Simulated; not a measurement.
YMn2

```
Y Mn
1.0
     0.00000    3.83000    3.83000
     3.83000    0.00000    3.83000
     3.83000    3.83000    0.00000
Y Mn
2 4
Direct
  0.50000 0.50000 0.50000
  0.75000 0.75000 0.75000
  0.12500 0.12500 0.12500
  0.62500 0.12500 0.12500
  0.12500 0.12500 0.62500
  0.12500 0.62500 0.12500
```

Atom numbers follow the list: Y1, Y2, Mn3, Mn4, Mn5, Mn6.

The cell is COD entry 1538709, as deposited and not checked against the literature; nothing was relaxed.

Runs of this kind can end on a higher state of the open shell or of the magnetic order, so this needn't be the ground state of the method.

All numbers are computed: DFT, PBE, all-electron LAPW, scalar-relativistic; DFT, PBE, PAW with the program's default frozen-core files, scalar-relativistic; DFT, PBE, all-electron PAW with datasets made for the crystal, scalar-relativistic.

For LAPW: a Γ-centred 7×7×7 k mesh, Fermi–Dirac smearing of 0.03 eV, basis error target 0.5 meV/atom, spin-polarised from start moments Mn3 4, Mn4 4, Mn5 4, Mn6 4 μB. PAW takes a cutoff of 420 eV at this cell. The crystal-made all-electron datasets (AE datasets) take a cutoff of 240 eV at this cell. The runs share mesh, smearing and spin set-up. Values come from LAPW unless marked.

| Item | Value |
| --- | --- |
| Bader charges (from the PAW run) | Y1 +1.22, Mn3 -0.61 e |
| Volume per atom | 18.73 Å³ |

(1) Give the computed value. Moment of the cell.

(2) Predict this quantity. Density of states at the Fermi level (0.2 eV bin).

(3) Give the computed value. Band gap.

(4) Predict this quantity. Pressure at this cell.

(5) Predict this quantity. Moments in the spheres.

(6) Give the computed value. Löwdin charges (with 0.78 e of the cell spilling out of the atomic basis, so their sizes and signs hang on that basis).

(7) Give the computed value. Contact hyperfine fields (crystal-made datasets).

## Answers

(1) 11.41 μB.

(2) 12.57 states/eV per cell.

(3) None at this level of theory (metallic, semimetallic, or a small gap that the functional closes).

(4) -0.91 GPa.

(5) Y1 -0.33, Mn3 3.13 μB.

(6) Y1 -0.28, Mn3 0.33 e.

(7) Y1 -36.9, Mn3 -22.7 T, core polarisation included, positive along the moment of the spin-up electrons.

Timing: 3 timed runs behind this (inputs of 6 atoms) needed 63 s to 5.4 min of wall time each, on 2 threads (processor not recorded). The program was a development build.
